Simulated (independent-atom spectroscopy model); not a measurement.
**Cs₂Pt₃S₄: photoelectron survey**

Material: Cs₂Pt₃S₄, density 6.893 g/cm³ (from a cell in the Crystallography Open Database). Peak areas are calculated for a homogeneous solid (computed cross sections, dipole angular factors, TPP-2M paths, tabulated binding energies of the elements, no chemical shifts). The TPP-2M gap parameter is set to 0, which shortens the paths if the solid is an insulator. Listed are full shells bound by more than 14 eV, with kinetic energy above 150 eV and area above 1 % of the strongest (a doublet is listed only if both partners pass the cuts on binding and kinetic energy, and then whole if its stronger partner passes 1 %); Auger lines and the 2s levels of N, O and F are left out, and shallow levels are bands in real solids.

Input settings:

```yaml
task: "xps"
elements: ["Cs", "Pt", "S"]
counts: [2, 3, 4]
density: 6.893   # g/cm^3
photon_energy: 1486.7   # eV
source_analyser_angle: 54.7   # deg
valence_electrons: 56
tpp_gap_parameter: 0.0   # eV
```

Conditions: photon energy 1486.7 eV, 54.7° between source and analyser.

Peaks as binding energy (eV) (assignment, relative intensity): 22.7 (Cs 5s, 1.3), 51.7 (Pt 5p3/2, 10.7), 65.3 (Pt 5p1/2, 4.5), 71.2 (Pt 4f7/2, 87.3), 74.5 (Pt 4f5/2, 68.6), 77.5 (Cs 4d5/2, 21.0), 79.8 (Cs 4d3/2, 14.5), 101.7 (Pt 5s, 4.6), 161.3 (Cs 4p3/2, 16.5), 162.5 (S 2p3/2, 14.2), 163.6 (S 2p1/2, 7.2), 172.4 (Cs 4p1/2, 8.1), 230.9 (S 2s, 17.9), 232.3 (Cs 4s, 6.7), 314.6 (Pt 4d5/2, 100.0), 331.6 (Pt 4d3/2, 67.9), 519.4 (Pt 4p3/2, 44.4), 609.1 (Pt 4p1/2, 15.3), 725.4 (Pt 4s, 12.4), 726.6 (Cs 3d5/2, 99.9), 740.5 (Cs 3d3/2, 68.2), 1003.0 (Cs 3p3/2, 36.0), 1071.0 (Cs 3p1/2, 15.1), 1211.0 (Cs 3s, 8.2).

Q: How do the shares of the listed intensity compare with the atomic fractions?

A: Pt: 55.4 % of the intensity, 33.3 % of the atoms; Cs: 39.4 % of the intensity, 22.2 % of the atoms; S: 5.2 % of the intensity, 44.4 % of the atoms. Subshell cross sections and mean free paths differ from peak to peak.
